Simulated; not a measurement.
Electric field gradients in BePH3O5

The cell is a Materials Project structure (computed, not necessarily an observed phase), atoms as given.

Space group Pna2_1 (No. 33); a = 8.7052, b = 8.9484, c = 5.1685 Å.

| site | Wyckoff | site symmetry | x | y | z |
| --- | --- | --- | --- | --- | --- |
| Be | 4a | 1 | 0.1665 | 0.8993 | 0.5155 |
| H5 | 4a | 1 | 0.0148 | 0.7232 | 0.2348 |
| H6 | 4a | 1 | 0.0585 | 0.6153 | 0.0112 |
| H7 | 4a | 1 | 0.1578 | 0.4212 | 0.6716 |
| P | 4a | 1 | 0.1873 | 0.0833 | 0.9810 |
| O21 | 4a | 1 | 0.9714 | 0.6690 | 0.0872 |
| O22 | 4a | 1 | 0.0152 | 0.1030 | 0.0021 |
| O23 | 4a | 1 | 0.2384 | 0.9930 | 0.7458 |
| O24 | 4a | 1 | 0.2448 | 0.9850 | 0.2289 |
| O25 | 4a | 1 | 0.2280 | 0.7315 | 0.4901 |

One atom of each set is listed.

The numbers come from a DFT calculation (PBE, plane waves and PAW, scalar-relativistic, 420 eV cutoff, Γ-centred 3×3×4 k-points, Fermi–Dirac smearing 0.02 eV).

V_zz is the principal component of the electric field gradient with the largest magnitude, η = (V_xx − V_yy)/V_zz and C_Q = eQV_zz/h.

⁹Be: I = 3/2, Q = 52.88 mb; ²H: I = 1, Q = 2.858 mb; ¹⁷O: I = 5/2, Q = -25.58 mb. Quadrupole moments are those of Pyykkö's year-2017 table.

```tsv
site	atoms	first shell	V_zz (10²¹ V/m²)	η	C_Q (MHz)
Be	4	4 O at 1.58–1.80 Å	0.38	0.45	0.483
H5	4	1 O at 0.98 Å; also 2 O at 2.10–2.28 Å	3.74	0.11	0.259
H6	4	1 O at 0.98 Å	3.87	0.12	0.267
H7	4	1 O at 1.06 Å; also 1 O at 1.45 Å	1.36	0.32	0.094
P	4	4 O at 1.51–1.63 Å	3.49	0.27	–
O21	4	2 H at 0.98 Å, angle 105°; also 1 H at 1.45 Å	-14.41	0.74	8.91
O22	4	1 P at 1.51 Å, 1 Be at 1.58 Å, angle 172°; also 1 H at 2.10 Å	10.69	0.18	-6.61
O23	4	1 P at 1.53 Å, 1 Be at 1.58 Å, angle 140°	10.19	0.15	-6.30
O24	4	1 H at 1.06 Å, 1 P at 1.63 Å, 1 Be at 1.80 Å	-11.47	0.72	7.09
O25	4	1 P at 1.52 Å, 1 Be at 1.60 Å, angle 170°	10.86	0.04	-6.72
```

At H5, H6 and H7 V_zz points along its bond to O (within 3°) in each case. At O22 and O25 V_zz points along the line of its two bonds (within 4°) in each case. At O21 V_zz stands upright on the plane of its two bonds (within 11°).

P has no stable isotope with a ground-state quadrupole moment in the table, so no C_Q is given.

The lattice is static: at room temperature water may turn and average the couplings of its hydrogen.

The run behind this (40 atoms in its input) took 2.2 min of wall time on one thread of Arm Neoverse V1. The command was `dft run input.yaml --threads 1 --pin off --max-ram 2560MiB --backend cpu --events-out ev --progress --plain --runs-dir out`. The host was shared, and the program was a development build.
